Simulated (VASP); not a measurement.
# GeP (I4mm) in VASP: settings compared

Aim: see how the results for GeP move with the level of theory and the settings. Levels: RPBE, LDA. Tasks: single point.

Everything below comes from runs of VASP 6.6.1. Logs are shortened: lines on timing, memory, paths and dates and some standing lists are left out, and cuts for length are marked.

**1. The crystal as given**

Symmetry: I4mm, No. 107, tetragonal system. The conventional cell has a = 3.534 Å, b = 3.534 Å, c = 5.718 Å, α = 90.00°, β = 90.00°, γ = 90.00°. Ge (site symmetry 4mm) has 5 P at 2.38 to 2.54 Å as nearest neighbours. P (site symmetry 4mm) is surrounded by 5 Ge at 2.38 to 2.54 Å.

The cell comes from a database or a generator and needn't be the stable form of this composition.

**2. Single point, RPBE**

The input, INCAR:

```
SYSTEM = GeP
PREC = Accurate
ENCUT = 520
EDIFF = 1E-7
ISMEAR = 0
SIGMA = 0.1
LREAL = .False.
LASPH = .True.
NELM = 80
ALGO = Normal
ISIF = 2
LWAVE = .False.
LCHARG = .False.
GGA = RP
NBANDS = 16
```

The input, KPOINTS:

```
Automatic mesh
0
Gamma
  11 11 11
  0 0 0
```

The input, POSCAR:

```
GeP
3.7969
   -0.465323430430      0.465323430430      0.752955148068
    0.465323430430     -0.465323430430      0.752955148068
    0.465323430430      0.465323430430     -0.752955148068
Ge P
1 1
Direct
    0.0052746600      0.0052746600      0.0000000000
    0.4217263400      0.4217263400      0.0000000000
```

Potentials or basis: VASP PAW PBE potentials, release 64 (Ge_d, P).

Launch:

```bash
$ cat potpaw_PBE.64/Ge_d/POTCAR potpaw_PBE.64/P/POTCAR > POTCAR
$ mpirun -np 1 vasp_std > vasp.out
```

OUTCAR:

```text
SYSTEM = GeP
   PREC = Accurate
   ENCUT = 520
   EDIFF = 1E-7
   ISMEAR = 0
   LREAL = .False.
   LASPH = .True.
   NELM = 80
   ISIF = 2
   GGA = RP

 ion  position               nearest neighbor table
   1  0.005  0.005  0.000-   2 2.38   2 2.54   2 2.54   2 2.54   2 2.54
   2  0.422  0.422  0.000-   1 2.38   1 2.54   1 2.54   1 2.54   1 2.54

  LATTYP: Found a body centered tetragonal cell.
 ALAT       =     3.5335730660
 C/A-ratio  =     1.6181328917

  Lattice vectors:

 A1 = (  -1.7667865330,   1.7667865330,   2.8588954017)
 A2 = (   1.7667865330,  -1.7667865330,   2.8588954017)
 A3 = (   1.7667865330,   1.7667865330,  -2.8588954017)

Analysis of symmetry for initial positions (statically):
=====================================================================
 Subroutine PRICEL returns:
 Original cell was already a primitive cell.

 Routine SETGRP: Setting up the symmetry group for a
 body centered tetragonal supercell.

 Subroutine GETGRP returns: Found  8 space group operations
 (whereof  8 operations were pure point group operations)
 out of a pool of 16 trial point group operations.

The static configuration has the point symmetry C_4v.

Analysis of symmetry for dynamics (positions and initial velocities):
=====================================================================
 Subroutine PRICEL returns:
 Original cell was already a primitive cell.

 Routine SETGRP: Setting up the symmetry group for a
 body centered tetragonal supercell.

 Subroutine GETGRP returns: Found  8 space group operations
 (whereof  8 operations were pure point group operations)
 out of a pool of 16 trial point group operations.

The dynamic configuration has the point symmetry C_4v.

 Subroutine INISYM returns: Found  8 space group operations
 (whereof  8 operations are pure point group operations),
 and found     1 'primitive' translations

----------------------------------------------------------------------------------------

                                     Primitive cell

  volume of cell :      35.6966

  direct lattice vectors                    reciprocal lattice vectors
    -1.766786533  1.766786533  2.858895402     0.000000000  0.282999667  0.174892722
     1.766786533 -1.766786533  2.858895402     0.282999667  0.000000000  0.174892722
     1.766786533  1.766786533 -2.858895402     0.282999667  0.282999667  0.000000000

  length of vectors
     3.796887176  3.796887176  3.796887176     0.332680441  0.332680441  0.400221967

  position of ions in fractional coordinates (direct lattice)
     0.005274660  0.005274660  0.000000000
     0.421726340  0.421726340  0.000000000

  ion indices of the primitive-cell ions
   primitive index   ion index
                 1           1
                 2           2

----------------------------------------------------------------------------------------

 KPOINTS: Automatic mesh

Automatic generation of k-mesh.
 Grid dimensions read from file:
 generate k-points for:   11   11   11

 Generating k-lattice:

  Cartesian coordinates                     Fractional coordinates (reciprocal lattice)
     0.000000000  0.025727242  0.015899338     0.090909091  0.000000000  0.000000000
     0.025727242  0.000000000  0.015899338     0.000000000  0.090909091  0.000000000
     0.025727242  0.025727242  0.000000000     0.000000000  0.000000000  0.090909091

  Length of vectors
     0.030243676  0.030243676  0.036383815

  Shift w.r.t. Gamma in fractional coordinates (k-lattice)
     0.000000000  0.000000000  0.000000000

 Subroutine IBZKPT returns following result:
 ===========================================

 Found    126 irreducible k-points:

 Following reciprocal coordinates:
            Coordinates               Weight
  0.000000  0.000000  0.000000      1.000000
  0.090909 -0.000000  0.000000      8.000000
  0.181818  0.000000 -0.000000      8.000000
  0.272727 -0.000000  0.000000      8.000000
  0.363636 -0.000000  0.000000      8.000000
  0.454545  0.000000  0.000000      8.000000
[... 42 lines left out ...]
 -0.090909  0.181818  0.090909      8.000000
  0.272727  0.272727  0.090909      8.000000
 [... further k-points ...]
   k-points           NKPTS =    126   k-points in BZ     NKDIM =    126   number of bands    NBANDS=     16
   number of dos      NEDOS =    301   number of ions     NIONS =      2
   total plane-waves  NPLWV =  21952
   dimension x,y,z NGX =    28 NGY =   28 NGZ =   28
   dimension x,y,z NGXF=    56 NGYF=   56 NGZF=   56
   ions per type =               1   1
   NGX,Y,Z   is equivalent  to a cutoff of  12.26, 12.26, 12.26 a.u.
   NGXF,Y,Z  is equivalent  to a cutoff of  24.52, 24.52, 24.52 a.u.
 SYSTEM =  GeP
   PREC   = accura    normal or accurate (medium, high low for compatibility)
   ISTART =      0    job   : 0-new  1-cont  2-samecut
   ICHARG =      2    charge: 1-file 2-atom 10-const
   ISPIN  =      1    spin polarized calculation?
   LNONCOLLINEAR =      F non collinear calculations
   LSORBIT =      F    spin-orbit coupling
   LASPH  =      T    aspherical Exc in radial PAW
   ENCUT  =  520.0 eV  38.22 Ry    6.18 a.u.   7.06  7.06  7.06*2*pi/ulx,y,z
   NELM   =     80;   NELMIN=  2; NELMDL= -5     # of ELM steps
   EDIFF  = 0.1E-06   stopping-criterion for ELM
   LREAL  =      F    real-space projection
   EDIFFG = 0.1E-05   stopping-criterion for IOM
   NSW    =      0    number of steps for IOM
   IBRION =     -1    ionic relax: 0-MD 1-quasi-New 2-CG
   NFREE  =      0    steps in history (QN), initial steepest desc. (CG)
   ISIF   =      2    stress and relaxation
   ISYM   =      2    0-nonsym 1-usesym 2-fastsym
   POTIM  = 0.5000    time-step for ionic-motion
   TEBEG  =    0.0;   TEEND  =   0.0 temperature during run
   PSTRESS=    0.0 pullay stress
   NELECT =      19.0000    total number of electrons
   NUPDOWN=      -1.0000    fix difference up-down
   EMIN   =  10.00;   EMAX   =-10.00  energy-range for DOS
   EFERMI =   0.00;   METHOD = LEGACY
   ISMEAR =     0;   SIGMA  =   0.10  broadening in eV -4-tet -1-fermi 0-gaus
   EFERMI_NEDOS =   21; number of points for ismear=-14 and -15
   IALGO  =     38    algorithm
   IMIX   =      4    mixing-type and parameters
     AMIX     =   0.40;   BMIX     =  1.00
     AMIX_MAG =   1.60;   BMIX_MAG =  1.00
  volume/ion in A,a.u.               =      17.85       120.45
  Fermi-wavevector in a.u.,A,eV,Ry     =   1.326734  2.507164 23.949293  1.760223
  Thomas-Fermi vector in A             =   2.456099
   LORBIT       =      0    0 simple, 1 ext, 2 COOP (PROOUT), +10 PAW based schemes
   GGA     = RP    functional components
   LHFCALC =     F    Hartree Fock is set to
   AEXX    =    0.0000 exact exchange contribution
   IVDW    =     0    specifies the selected vdW correction
   LEPSILON=     F    determine dielectric tensor
   LRPA    =     F    only Hartree local field effects (RPA)
 non-spin polarized calculation
 Gauss-broadening in eV      SIGMA  =   0.10
  energy-cutoff  :      520.00
  volume of cell :       35.70
 maximum number of plane-waves:       982
   NGX = 15   NGY = 15   NGZ = 15

 number of electron      19.0000001 magnetization

 Free energy of the ion-electron system (eV)
  ---------------------------------------------------
  ext. energy  EPLUGINS =         0.00000000
  ---------------------------------------------------
  free energy    TOTEN  =        -9.07349882 eV

  energy without entropy =       -9.07190376  energy(sigma->0) =       -9.07270129

 E-fermi :   7.4007     XC(G=0): -10.7493

 val. band max:        7.3459678010   @ k =   0.0909  -0.0000   0.0000
 cond. band min:       7.4682367683   @ k =  -0.4545   0.0909   0.0000
 fundamental gap:      0.1222689672
 Fermi energy:         7.4006914811

 k-point     1 :       0.0000    0.0000    0.0000
  band No.  band energies     occupation
      1     -17.6186      2.00000
      2     -17.6118      2.00000
      3     -17.6114      2.00000
      4     -17.5972      2.00000
      5     -17.5972      2.00000
      6      -7.1744      2.00000
[... 8 lines left out ...]
     15      15.3427      0.00000
     16      16.6268      0.00000

 k-point     2 :       0.0909   -0.0000    0.0000
  band No.  band energies     occupation
      1     -17.6185      2.00000
      2     -17.6120      2.00000
      3     -17.6107      2.00000
      4     -17.5972      2.00000
      5     -17.5966      2.00000
      6      -7.0517      2.00000
[... 8 lines left out ...]
     15      15.3000      0.00000
     16      15.3118      0.00000

 k-point     3 :       0.1818    0.0000   -0.0000
  band No.  band energies     occupation
      1     -17.6187      2.00000
      2     -17.6137      2.00000
      3     -17.6073      2.00000
      4     -17.5971      2.00000
      5     -17.5949      2.00000
      6      -6.6860      2.00000
[... 8 lines left out ...]
     15      14.8241      0.00000
     16      14.8428      0.00000

 k-point     4 :       0.2727   -0.0000    0.0000
  band No.  band energies     occupation
      1     -17.6194      2.00000
      2     -17.6161      2.00000
      3     -17.6033      2.00000
      4     -17.5960      2.00000
      5     -17.5927      2.00000
      6      -6.0870      2.00000
[... 8 lines left out ...]
     15      15.3737      0.00000
     16      15.6546      0.00000
[... 628 lines left out ...]
 k-point    38 :       0.1818    0.0909    0.0909
  band No.  band energies     occupation
      1     -17.6207      2.00000
      2     -17.6151      2.00000
      3     -17.6006      2.00000
      4     -17.5970      2.00000
      5     -17.5922      2.00000
      6      -5.7397      2.00000
[... 8 lines left out ...]
     15      16.8896      0.00000
     16      17.3206      0.00000

 k-point    39 :       0.2727    0.0909    0.0909
  band No.  band energies     occupation
      1     -17.6231      2.00000
      2     -17.6157      2.00000
      3     -17.5991      2.00000
      4     -17.5936      2.00000
      5     -17.5911      2.00000
      6      -4.9544      2.00000
[... 8 lines left out ...]
     15      17.9121      0.00000
     16      18.9309      0.00000

 k-point    40 :       0.3636    0.0909    0.0909
  band No.  band energies     occupation
      1     -17.6246      2.00000
      2     -17.6161      2.00000
      3     -17.5985      2.00000
      4     -17.5915      2.00000
      5     -17.5901      2.00000
      6      -4.1426      2.00000
[... 8 lines left out ...]
     15      17.2427      0.00000
     16      20.1411      0.00000

 [... further k-points ...]

------------------------ aborting loop because EDIFF is reached ----------------------------------------

  FORCE on cell =-STRESS in cart. coord.  units (eV):
  Direction    XX          YY          ZZ          XY          YZ          ZX
  --------------------------------------------------------------------------------------
  -------------------------------------------------------------------------------------
  Total        0.9805517      0.9805517      0.7997019      0.0000000     -0.0000000      0.0000000
  in kB       44.0103348     44.0103348     35.8932094      0.0000000     -0.0000000      0.0000000
  external PRESSURE =      41.3046263 kB  Pullay stress =       0.0000000 kB

 VOLUME and BASIS-vectors are now :
 -----------------------------------------------------------------------------
  energy-cutoff  :      520.00
  volume of cell :       35.70
      direct lattice vectors                 reciprocal lattice vectors
    -1.766786533  1.766786533  2.858895402     0.000000000  0.282999667  0.174892722
     1.766786533 -1.766786533  2.858895402     0.282999667  0.000000000  0.174892722
     1.766786533  1.766786533 -2.858895402     0.282999667  0.282999667  0.000000000

 POSITION                                       TOTAL-FORCE (eV/Angst)
 -----------------------------------------------------------------------------------
      0.00000      0.00000      0.03016        -0.000000     -0.000000     -0.178990
      0.00000      0.00000      2.41134         0.000000      0.000000      0.178990
 -----------------------------------------------------------------------------------
    total drift:                               -0.000003     -0.000003      0.000113

  FREE ENERGIE OF THE ION-ELECTRON SYSTEM (eV)
  ---------------------------------------------------
  free  energy   TOTEN  =        -9.0734988172 eV

  energy  without entropy=       -9.0719037649  energy(sigma->0) =       -9.07270129
```

Wall time 76 s (1 thread of Intel Xeon Platinum 8375C at 2.90GHz (Ice Lake), shared host); peak memory 0.2 GiB.

Results:

* Free energy: -9.0735 eV
* Pressure: 4.1 GPa
* Largest force: 0.179 eV/Å
* Band gap on the k mesh: none (metal or under the smearing width)

Forces in eV/Å, atoms in the order of the input:
```
Ge   0.000  0.000 -0.179
P    0.000  0.000  0.179
```

Stress tensor (GPa, compression positive):
```
4.40 0.00 0.00
0.00 4.40 0.00
0.00 0.00 3.59
```

Caveat: the PAW data sets were made with another functional, which shifts forces and pressure a little.

(Continued in part 2 of 2.)
